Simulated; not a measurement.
# YAs: the cost of one run

Computed with an electronic-structure code (DFT, levels as named, plane waves, PAW, unless a step's input says otherwise).

The COD entry's cell or inner coordinates are ideal or old and differ from later refinements, so a difference from it is no clean test against experiment.

**1. The system as given**

Symmetry: Fm-3m, No. 225, cubic system. The conventional cell has a = 5.810 Å, b = 5.810 Å, c = 5.810 Å, α = 90.00°, β = 90.00°, γ = 90.00°. Y (site symmetry m-3m) has 6 As at 2.90 Å as nearest neighbours. As (site symmetry m-3m) has 6 Y at 2.90 Å as nearest neighbours.

Structure file:

```
Y As
1.0
     0.00000    2.90500    2.90500
     2.90500    0.00000    2.90500
     2.90500    2.90500    0.00000
Y As
1 1
Direct
  0.50000 0.50000 0.50000
  0.00000 0.00000 0.00000
```

**2. Relaxation with PBE**

Input file input.yaml:

```yaml
crystal:
  lattice:
    - [0.0, 2.905, 2.905]
    - [2.905, 0.0, 2.905]
    - [2.905, 2.905, 0.0]
  atoms:
    - { symbol: "Y", position: [0.5, 0.5, 0.5] }
    - { symbol: As, position: [0.0, 0.0, 0.0] }
  symmetry: { tolerance: 0.0003 }
hamiltonian:
  xc: pbe
  pseudopotentials: { kind: paw, paw: { folder: soft_1 } }
basis:
  ecutwfc: 420
magnetization:
  spin_polarized: false
scf:
  occupations: { method: fermi_dirac, width: 0.1 }
kpoints:
  mp_grid: { grid: [9, 9, 9], shift: [0, 0, 0] }
output:
  forces: true
  stress: true
  eigenvalues: true
relax:
  max_steps: 60
  cell: {}
```

Launch:

```
dft run input.yaml --threads 2 --pin off --max-ram 5632MiB --backend cpu --events-out ev --progress --plain --runs-dir out
```

Q: Estimate wall time and peak memory on 2 threads of Arm Neoverse V1, shared host.

About 4.4 s, with a peak of 0.34 GiB.
